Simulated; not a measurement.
CaF2 under changes of volume

One of the cells (14.167 Å³/atom); the others are scaled copies at fixed shape and fractional positions:

```
Ca F
1.0
     3.74957    0.00000    0.00000
     0.00000    3.74957    0.00000
     0.00000    0.00000    3.02289
Ca F
1 2
Direct
  0.00000 0.00000 0.50000
  0.50000 0.00000 0.00000
  0.00000 0.50000 0.00000
```

The cell comes from a database or a generator and needn't be the stable form of this composition.

```yaml
Program: an electronic-structure code
Functional: PBEsol
Potentials_or_basis: all-electron LAPW, scalar-relativistic
Cutoff: 232 eV (chosen from the basis error)
Basis_error_allowed: 0.002 eV/atom
k_mesh: 7 × 7 × 9
Occupations: fermi-dirac, width 0.05 eV
Spin: no spin polarisation
```

| volume (Å³/atom) | energy over the lowest point (meV/atom) | pressure (GPa) |
| --- | --- | --- |
| 13.317 | 0.00 | 0.8 |
| 13.600 | ? | ? |
| 13.883 | 3.19 | -2.5 |
| 14.167 | 8.86 | -3.9 |
| 14.450 | 16.87 | -5.1 |
| 14.733 | 26.94 | -6.2 |
| 15.017 | 38.85 | -7.2 |

Question: What does the run at 13.600 Å³/atom give?

Answer: Energy over the lowest point 0.13 meV/atom; pressure -0.9 GPa.

Worked out: A Birch-Murnaghan fit of order 3 (a polynomial in V^(-2/3)) to the other rows has its minimum at 13.45 Å³/atom with B0 = V·E''(V) = 84 GPa and B' = 4.7 at fixed shape and positions, which overstates the stiffness. It gives 0.12 meV/atom at 13.600 Å³/atom, against the run's 0.13, and -dE/dV = -0.9 GPa, against -0.9.

Energies are extrapolated to zero smearing.

The runs don't all hold the same shells in valence.

Time and hardware: 7 timed runs behind this (PBEsol single point; inputs of 3 atoms) took 5.4 to 5.6 s of wall time each (median 5.6 s), on 2 threads of Arm Neoverse V1. Launch command: `dft run input.yaml --threads 2 --pin off --max-ram 6144MiB --backend cpu --events-out ev --progress --plain --runs-dir out`. The hosts were shared, so the times are rough. The program was a development build.
